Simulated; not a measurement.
Runs of the program on WS2. Symmetry: R3m, No. 160, trigonal system. Conventional cell: a = 3.158 Å, b = 3.158 Å, c = 18.490 Å, α = 90.00°, β = 90.00°, γ = 120.00°. W (site symmetry 3m) has 6 S at 2.39 to 2.42 Å as nearest neighbours. S (site symmetry 3m) is surrounded by 3 W at 2.42 Å. Around S (site symmetry 3m) lie 3 W at 2.39 Å. Measurements of this composition are mostly on another form, of space group No. 194.

| task | level | U | gap on the mesh (eV) | pressure (GPa) | largest force (eV/Å) |
| --- | --- | --- | --- | --- | --- |
| density of states | PBEsol+U | W d U = 6 eV | 1.23 | 0.0 | (a) |
| density of states | PBEsol+U | W d U = 8 eV | 1.13 | 0.9 | 0.62 |
| density of states | PBEsol | - | 1.02 | -0.6 | 0.60 |
| density of states | PBEsol+U | W d U = 4 eV | 1.12 | (b) | 0.60 |
| band structure | r2SCAN | - | 1.18 | 2.6 | 0.62 |
| density of states | PBEsol+U | W d U = 2 eV | (c) | -0.5 | 0.60 |
| band structure | PBEsol | - | 1.02 | -0.6 | 0.60 |
| band structure | LDA | - | 0.99 | -3.6 | 0.58 |

Alike in all rows: potentials or basis all-electron LAPW, scalar-relativistic; no spin polarisation; cell as given; k mesh 10 × 10 × 10; cutoff (eV) 265; smearing fermi-dirac 0.05 eV; basis error allowed 0.002 eV/atom.

Q: Fill in the values left out.

A: (a) 0.61; (b) -0.3; (c) 1.06.

Caveats: spin-orbit coupling is left out, which moves the levels of the heavy elements; the density of states is complete only up to the lowest level of the last band computed (some runs); U is the effective U less J, on atomic orbitals that reach past the spheres (some runs).

A k mesh can miss the band edges, and the runs leave out spin-orbit coupling on W.

Run times: 8 timed runs behind this (inputs of 3 atoms) took 53 to 77 s of wall time each (median 64 s), on 2 threads of Arm Neoverse V1 or Arm Neoverse V2. For example: LDA band structure, 53 s; PBEsol band structure, 54 s; r2SCAN band structure, 58 s. Launch command: `dft run input.yaml --threads 2 --pin off --max-ram 8192MiB --backend cpu --events-out ev --progress --plain --runs-dir out`. The times give a sense of scale, and aren't a controlled comparison. The hosts were shared, so the times are rough. The program was a development build.
